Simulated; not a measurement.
# What moves the field gradients of LuVO4?

Cell of run 1: an entry of the Crystallography Open Database (COD) (listed for 1173 K).

Space group I4_1/amd:1 (No. 141); a = 7.0454, c = 6.2951 Å.

```csv
site,Wyckoff,site symmetry,x,y,z
Lu,4a,-4m2,0.0000,0.5000,0.2500
V,4b,-4m2,0.0000,0.0000,0.5000
O,16h,.m.,0.0000,0.1879,0.3338
```

One atom of each set is listed; the run and its k-mesh use a cell of 12 atoms with edges of 5.89, 5.89, 5.89 Å.

Relaxed positions (PBE, cell held):

Lu (0.0000, 0.5000, 0.2500)
V (0.0000, 0.0000, 0.5000)
O (0.0000, 0.1873, 0.3254)

All runs are DFT with the program (plane waves and PAW, scalar-relativistic unless spin–orbit coupling is named, Γ-centred meshes, Fermi–Dirac smearing where given) in this cell.

Run 1: PBE, atoms as given; 420 eV, 5×5×5 k-points, smearing 0.02 eV.
Run 2: PBE, atoms relaxed; 420 eV, 5×5×5 k-points, smearing 0.02 eV.
Run 3: r2SCAN, at the relaxed atoms; 500 eV, 5×5×5 k-points, smearing 0.02 eV.

| run | Lu V_zz (η) | V V_zz (η) | O V_zz (η) |
| --- | --- | --- | --- |
| 1 | 15.65 (0.00) | -2.03 (0.00) | -2.23 (0.59) |
| 2 | ? | ? | ? |
| 3 | 14.51 (0.00) | -3.58 (0.00) | 2.19 (0.86) |

V_zz in 10²¹ V/m².

**Question.** Estimate the row of run 2.

**Answer.** Lu: 14.35 (0.00); V: -3.45 (0.00); O: -2.03 (0.91). It lies nearest to run 3, from whose tensors on these sites it differs by 0.25 at most (largest principal value of the difference, on O). Taken one at a time, the positions of the atoms (as given or relaxed) move the tensors on these sites by up to 1.42 (largest principal value of the change, on V), the functional (r2SCAN with its higher cutoff) by 0.25 (O). On some sites the largest principal value moves to another axis from run to run, and the sign of V_zz can flip with it.

Without spin–orbit coupling the gradients at and beside Lu can be off by some per cent, at some sites by more. In runs 1, 3 the atoms aren't at the calculated equilibrium (largest force 1.4, 0.28 eV/Å).

Timing: 3 timed runs behind this (inputs of 12 atoms) needed 28 to 66 s of wall time each, on one thread of Arm Neoverse V1. Launch command: `dft run input.yaml --threads 1 --pin off --max-ram 2560MiB --backend cpu --events-out ev --progress --plain --runs-dir out`. The hosts were shared, so the times are rough. The program was a development build.
